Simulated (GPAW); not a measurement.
# NbAl3 (I4/mmm) in GPAW: phonons with PBE+D4

Aim: the phonons of NbAl3 with PBE+D4.

All numbers are computed with GPAW 26.7.0; they aren't measurements. Logs are shortened: lines on timing, memory, paths and dates and some standing lists are left out, and cuts for length are marked. The log counts tension as positive stress, the text compression.

### 1 The crystal as given

It takes space group I4/mmm (No. 139, tetragonal). The conventional cell has a = 3.834 Å, b = 3.834 Å, c = 8.585 Å, α = 90.00°, β = 90.00°, γ = 90.00°. Nb (site symmetry 4/mmm) is surrounded by 12 Al at 2.71 to 2.88 Å. Al (site symmetry -4m2) is surrounded by 8 Al at 2.71 to 2.88 Å and 4 Nb at 2.88 Å. Al (site symmetry 4/mmm) is surrounded by 4 Nb at 2.71 Å and 8 Al at 2.88 Å.

The cell comes from a database or a generator and needn't be the stable form of this composition.

### 2 Phonons, PBE+D4

The input, run.py:

```python
import json
import numpy as np
import spglib
from ase import Atoms
from ase.calculators.mixing import SumCalculator
from ase.constraints import FixSymmetry
from ase.filters import FrechetCellFilter
from ase.io import read, write
from ase.optimize import BFGS
from dftd4.ase import DFTD4
from phonopy import Phonopy
from phonopy.structure.atoms import PhonopyAtoms
from gpaw import GPAW, PW

atoms = read('NbAl3.cif')
cell, positions, numbers = spglib.find_primitive(
    (atoms.cell[:], atoms.get_scaled_positions(), atoms.numbers), symprec=1e-4)
atoms = Atoms(numbers, cell=cell, scaled_positions=positions, pbc=True)

calc = GPAW(mode=PW(600),
            xc='PBE',
            kpts={'size': (7, 7, 7), 'gamma': True},
            occupations={'name': 'fermi-dirac', 'width': 0.05},
            nbands=38,
            convergence={'density': 1e-06, 'eigenstates': 1e-09},
            mixer={'backend': 'msr1', 'nmaxold': 20},
            eigensolver={'name': 'davidson', 'niter': 2},
            maxiter=60,
            txt='gpaw.txt')
atoms.calc = SumCalculator([calc, DFTD4(method='pbe')])
atoms.set_constraint(FixSymmetry(atoms))
BFGS(FrechetCellFilter(atoms), trajectory='relax.traj', logfile='-').run(fmax=0.005, steps=40)
atoms.set_constraint()
energy = atoms.get_potential_energy()
forces = atoms.get_forces()
stress = atoms.get_stress()
calc.write('gs.gpw')
write('result.traj', atoms)
print('Cell:', atoms.cell.cellpar().round(4))
print(atoms.get_scaled_positions().round(5))

def force_constants(scale):
    unit = PhonopyAtoms(symbols=atoms.get_chemical_symbols(), cell=atoms.cell[:] * scale**(1 / 3),
                        scaled_positions=atoms.get_scaled_positions())
    ph = Phonopy(unit, supercell_matrix=np.diag([1, 1, 1]), primitive_matrix=np.eye(3), symprec=1e-4)
    ph.generate_displacements(distance=0.02)
    forces = []
    for i, sc in enumerate(ph.supercells_with_displacements):
        a = Atoms(sc.symbols, cell=sc.cell, scaled_positions=sc.scaled_positions, pbc=True)
        c = GPAW(mode=PW(600),
                 xc='PBE',
                 kpts={'size': (7, 7, 7), 'gamma': True},
                 occupations={'name': 'fermi-dirac', 'width': 0.05},
                 nbands=38,
                 convergence={'density': 1e-06, 'eigenstates': 1e-09},
                 mixer={'backend': 'msr1', 'nmaxold': 20},
                 eigensolver={'name': 'davidson', 'niter': 2},
                 maxiter=60,
                 txt=f'disp-{scale:.3f}-{i:02d}.txt')
        a.calc = SumCalculator([c, DFTD4(method='pbe')])
        f = a.get_forces()
        forces.append(f - f.mean(axis=0))
        print(f'displacement {i}: drift', f.mean(axis=0).round(5), flush=True)
    ph.forces = forces
    ph.produce_force_constants()
    ph.symmetrize_force_constants()
    return ph

qpoints = [[0.0, 0.0, 0.0]]
results = {}
for scale in [1.0]:
    ph = force_constants(scale)
    ph.run_qpoints(qpoints)
    nu = ph.qpoints.frequencies * 33.35641  # THz to cm^-1
    results[f'{scale:.3f}'] = nu.tolist()
    for qp, f in zip(qpoints, nu):
        print(scale, np.round(qp, 4), f.round(2))
json.dump(results, open('phonons.json', 'w'))
```

The input, NbAl3.cif:

```cif
data_NbAl3
_cell_length_a 3.83396585
_cell_length_b 3.83396585
_cell_length_c 8.58490071
_cell_angle_alpha 90.00000000
_cell_angle_beta 90.00000000
_cell_angle_gamma 90.00000000
_space_group_name_H-M_alt 'I4/mmm'
_space_group_name_Hall '-I 4 2'
_space_group_IT_number 139
loop_
_space_group_symop_operation_xyz
'x,y,z'
'-x,-y,-z'
'-y,x,z'
'y,-x,-z'
'-x,-y,z'
'x,y,-z'
'y,-x,z'
'-y,x,-z'
'x,-y,-z'
'-x,y,z'
'-y,-x,-z'
'y,x,z'
'-x,y,-z'
'x,-y,z'
'y,x,-z'
'-y,-x,z'
'x+1/2,y+1/2,z+1/2'
'-x+1/2,-y+1/2,-z+1/2'
'-y+1/2,x+1/2,z+1/2'
'y+1/2,-x+1/2,-z+1/2'
'-x+1/2,-y+1/2,z+1/2'
'x+1/2,y+1/2,-z+1/2'
'y+1/2,-x+1/2,z+1/2'
'-y+1/2,x+1/2,-z+1/2'
'x+1/2,-y+1/2,-z+1/2'
'-x+1/2,y+1/2,z+1/2'
'-y+1/2,-x+1/2,-z+1/2'
'y+1/2,x+1/2,z+1/2'
'-x+1/2,y+1/2,-z+1/2'
'x+1/2,-y+1/2,z+1/2'
'y+1/2,x+1/2,-z+1/2'
'-y+1/2,-x+1/2,z+1/2'
loop_
_atom_site_label
_atom_site_type_symbol
_atom_site_symmetry_multiplicity
_atom_site_Wyckoff_symbol
_atom_site_fract_x
_atom_site_fract_y
_atom_site_fract_z
_atom_site_occupancy
Nb1 Nb 2 a 0.0000000000 0.0000000000 0.0000000000 1
Al1 Al 4 d 0.5000000000 0.0000000000 0.2500000000 1
Al2 Al 2 b 0.5000000000 0.5000000000 0.0000000000 1
```

Potentials or basis: GPAW PAW data sets (gpaw-data 1.2.1), pw.

Launch:

```sh
$ OMP_NUM_THREADS=1 python run.py
```

gpaw.txt:

```text
__  _  _
 | _ |_)|_||  |
 |__||  | ||/\| - 26.7.0

Input parameters:
  mode=PW(ecut=600.0),
  convergence={'density': 1e-06, 'eigenstates': 1e-09},
  eigensolver=Davidson(niter=2),
  kpts=MonkhorstPack(size=(7, 7, 7), gamma=True),
  maxiter=60,
  mixer=MSR1(name='msr1', nmaxold=20, beta=0.05, reg=0.005, gb_scale=1.0, max_A=0.75, trust_scale=1.0, soft_lim=4.0, hard_lim=6.0, weight=20.0, sigma=0.015, g_ss=None),
  nbands=38,
  occupations=Occupations(name='fermi-dirac', width=0.05),
  xc=XC(name='PBE')

Diagonalizing LCAO Hamiltonian
Converting LCAO to pw mode

       Al
         Al

            Al

       Nb

Atoms  # Å, Bohr magnetons
|   | symbol |        x |        y |        z |    initial magnetic moments |
|---|--------|----------|----------|----------|-----------------------------|
| 0 |     Nb | 0.000000 | 0.000000 | 0.000000 | ( 0.0000,  0.0000,  0.0000) |
| 1 |     Al | 1.916983 | 0.000000 | 2.146225 | ( 0.0000,  0.0000,  0.0000) |
| 2 |     Al | 0.000000 | 1.916983 | 2.146225 | ( 0.0000,  0.0000,  0.0000) |
| 3 |     Al | 0.000000 | 0.000000 | 4.292450 | ( 0.0000,  0.0000,  0.0000) |

Unit cell  # Å
| periodic |         x |         y |         z |  lengths |     angles |
|----------|-----------|-----------|-----------|----------|------------|
|      yes | -1.916983 |  1.916983 |  4.292450 | 5.076887 | 135.631005 |
|      yes |  1.916983 | -1.916983 |  4.292450 | 5.076887 | 135.631005 |
|      yes |  1.916983 |  1.916983 | -4.292450 | 5.076887 |  64.551326 |
[... 147 lines left out ...]
convergence criteria:
- Maximum integral of absolute [dens]ity change: 1e-06 electrons / valence electron
- Maximum integral of absolute [eigenst]ate change: 1e-09 eV^2 / valence electron
- Maximum [total energy] change in last 3 cyles: 0.0005 eV / valence electron
maximum number of iterations: 60

SCF iterations
|iter     | |      energy | eigst |  dens |
|---------|-|-------------|-------|-------|
|iter:   1| |  -24.238765 | -0.00 |       |
|iter:   2| |  -23.922714 | -2.31 | -0.92 |
|iter:   3| |  -23.249758 | -1.98 | -0.97 |
|iter:   4| |  -23.244014 | -3.27 | -1.42 |
|iter:   5| |  -23.240679c| -3.22 | -1.67 |
|iter:   6| |  -23.240238c| -4.63 | -2.41 |
|iter:   7| |  -23.240168c| -5.76 | -2.99 |
|iter:   8| |  -23.240169c| -7.37 | -3.99 |
|iter:   9| |  -23.240170c| -8.34 | -4.39 |
|iter:  10| |  -23.240169c| -9.82c| -5.19 |
|iter:  11| |  -23.240169c|-11.49c| -5.82 |
|iter:  12| |  -23.240169c|-13.11c| -6.70c|
[... 46 lines left out ...]
Stress tensor  # eV/Ang^3
|         x |         y |         z |
|-----------|-----------|-----------|
| -0.012361 |  0.000000 | -0.000000 |
|  0.000000 | -0.012361 | -0.000000 |
| -0.000000 | -0.000000 | -0.013401 |

Forces  # eV/Ang
|        x |        y |       z |
|----------|----------|---------|
|  0.00000 |  0.00000 | 0.00000 |  # Nb   0
|  0.00000 | -0.00000 | 0.00000 |  # Al   1
| -0.00000 |  0.00000 | 0.00000 |  # Al   2
|  0.00000 |  0.00000 | 0.00000 |  # Al   3

Interpolating wave functions to new cell

       Al
         Al

            Al

       Nb

Atoms  # Å, Bohr magnetons
|   | symbol |        x |        y |        z |    initial magnetic moments |
|---|--------|----------|----------|----------|-----------------------------|
| 0 |     Nb | 0.000000 | 0.000000 | 0.000000 | ( 0.0000,  0.0000,  0.0000) |
| 1 |     Al | 1.915914 | 0.000000 | 2.145132 | ( 0.0000,  0.0000,  0.0000) |
| 2 |     Al | 0.000000 | 1.915914 | 2.145132 | ( 0.0000,  0.0000,  0.0000) |
| 3 |     Al | 0.000000 | 0.000000 | 4.290263 | ( 0.0000,  0.0000,  0.0000) |

Unit cell  # Å
| periodic |         x |         y |         z |  lengths |     angles |
|----------|-----------|-----------|-----------|----------|------------|
|      yes | -1.915914 |  1.915914 |  4.290263 | 5.074230 | 135.632612 |
|      yes |  1.915914 | -1.915914 |  4.290263 | 5.074230 | 135.632612 |
|      yes |  1.915914 |  1.915914 | -4.290263 | 5.074230 |  64.548837 |
[... 147 lines left out ...]
convergence criteria:
- Maximum integral of absolute [dens]ity change: 1e-06 electrons / valence electron
- Maximum integral of absolute [eigenst]ate change: 1e-09 eV^2 / valence electron
- Maximum [total energy] change in last 3 cyles: 0.0005 eV / valence electron
maximum number of iterations: 60

SCF iterations
|iter     | |      energy | eigst |  dens |
|---------|-|-------------|-------|-------|
|iter:   1| |  -23.238928 |       |       |
|iter:   2| |  -23.238876 | -6.97 | -3.01 |
|iter:   3| |  -23.238790c| -6.09 | -3.09 |
|iter:   4| |  -23.238790c| -7.43 | -3.55 |
|iter:   5| |  -23.238791c| -7.52 | -3.83 |
|iter:   6| |  -23.238791c| -8.56 | -4.41 |
|iter:   7| |  -23.238791c| -9.84c| -5.17 |
|iter:   8| |  -23.238791c|-11.42c| -5.86 |
|iter:   9| |  -23.238791c|-12.52c| -6.49c|

Converged in 9 steps
Energy contributions relative to reference atoms: (reference = -123716.417584)
[... 43 lines left out ...]
Stress tensor  # eV/Ang^3
|         x |         y |         z |
|-----------|-----------|-----------|
| -0.013791 | -0.000000 |  0.000000 |
| -0.000000 | -0.013791 | -0.000000 |
|  0.000000 | -0.000000 | -0.014681 |

Forces  # eV/Ang
|        x |        y |       z |
|----------|----------|---------|
|  0.00000 |  0.00000 | 0.00000 |  # Nb   0
|  0.00000 | -0.00000 | 0.00000 |  # Al   1
|  0.00000 | -0.00000 | 0.00000 |  # Al   2
| -0.00000 | -0.00000 | 0.00000 |  # Al   3

Interpolating wave functions to new cell

       Al
         Al

            Al

       Nb

Atoms  # Å, Bohr magnetons
|   | symbol |         x |         y |        z |    initial magnetic moments |
|---|--------|-----------|-----------|----------|-----------------------------|
| 0 |     Nb |  0.000000 |  0.000000 | 0.000000 | ( 0.0000,  0.0000,  0.0000) |
| 1 |     Al |  1.909237 | -0.000000 | 2.138270 | ( 0.0000,  0.0000,  0.0000) |
| 2 |     Al | -0.000000 |  1.909237 | 2.138270 | ( 0.0000,  0.0000,  0.0000) |
| 3 |     Al |  0.000000 |  0.000000 | 4.276540 | ( 0.0000,  0.0000,  0.0000) |

Unit cell  # Å
| periodic |         x |         y |         z |  lengths |     angles |
|----------|-----------|-----------|-----------|----------|------------|
|      yes | -1.909237 |  1.909237 |  4.276540 | 5.057585 | 135.642205 |
|      yes |  1.909237 | -1.909237 |  4.276540 | 5.057585 | 135.642205 |
|      yes |  1.909237 |  1.909237 | -4.276540 | 5.057585 |  64.533980 |
[... 147 lines left out ...]
convergence criteria:
- Maximum integral of absolute [dens]ity change: 1e-06 electrons / valence electron
- Maximum integral of absolute [eigenst]ate change: 1e-09 eV^2 / valence electron
- Maximum [total energy] change in last 3 cyles: 0.0005 eV / valence electron
maximum number of iterations: 60

SCF iterations
|iter     | |      energy | eigst |  dens |
|---------|-|-------------|-------|-------|
|iter:   1| |  -23.232255 |       |       |
|iter:   2| |  -23.230262 | -5.41 | -2.22 |
|iter:   3| |  -23.226893c| -4.48 | -2.30 |
|iter:   4| |  -23.226886c| -5.85 | -2.76 |
|iter:   5| |  -23.226942c| -5.96 | -3.04 |
|iter:   6| |  -23.226953c| -6.96 | -3.62 |
|iter:   7| |  -23.226954c| -8.27 | -4.39 |
|iter:   8| |  -23.226954c| -9.84c| -5.07 |
|iter:   9| |  -23.226954c|-10.91c| -5.71 |
|iter:  10| |  -23.226954c|-12.03c| -6.43c|

Converged in 10 steps
Energy contributions relative to reference atoms: (reference = -123716.417584)
[... 43 lines left out ...]
Stress tensor  # eV/Ang^3
|         x |         y |         z |
|-----------|-----------|-----------|
| -0.022961 | -0.000000 | -0.000000 |
| -0.000000 | -0.022961 | -0.000000 |
| -0.000000 | -0.000000 | -0.022911 |

Forces  # eV/Ang
|       x |       y |       z |
|---------|---------|---------|
| 0.00000 | 0.00000 | 0.00000 |  # Nb   0
| 0.00000 | 0.00000 | 0.00000 |  # Al   1
| 0.00000 | 0.00000 | 0.00000 |  # Al   2
| 0.00000 | 0.00000 | 0.00000 |  # Al   3

# Writing to gs.gpw (mode='')
```

It took 11 min on 1 thread of Intel Xeon Platinum 8488C (Sapphire Rapids), shared host; peak memory 0.83 GiB.

What came out:

```yaml
Free_energy: -24.6976 eV
Relaxed_volume: 15.59 Å³/atom
Relaxed_cell: a = 5.058 Å, b = 5.058 Å, c = 5.058 Å, α = 135.64°, β = 135.64°, γ = 64.53°
Space_group_after_relaxing_to_0.05_Å: I4/mmm (No. 139)
Pressure_after_relaxing: 0.0 GPa
Band_gap_on_the_k_mesh: none (metal or under the smearing width)
Highest_phonon_frequency_at_Γ: 364 cm⁻¹
Dispersion_energy_per_atom: -0.367 eV
```

Final structure:
```
CELL_PARAMETERS angstrom
-1.90924 1.90924 4.27654
1.90924 -1.90924 4.27654
1.90924 1.90924 -4.27654
ATOMIC_POSITIONS crystal
Nb 0.00000 0.00000 0.00000
Al 0.25000 0.75000 0.50000
Al 0.75000 0.25000 0.50000
Al 0.50000 0.50000 0.00000
```

Phonon frequencies in cm⁻¹ (negative: imaginary):
| q point | frequencies |
| --- | --- |
| (0.000, 0.000, 0.000) | 0 0 0 174 224 224 283 326 348 348 364 364 |

Caveat: pairwise dispersion overbinds metals, which lowers pressure and volume.
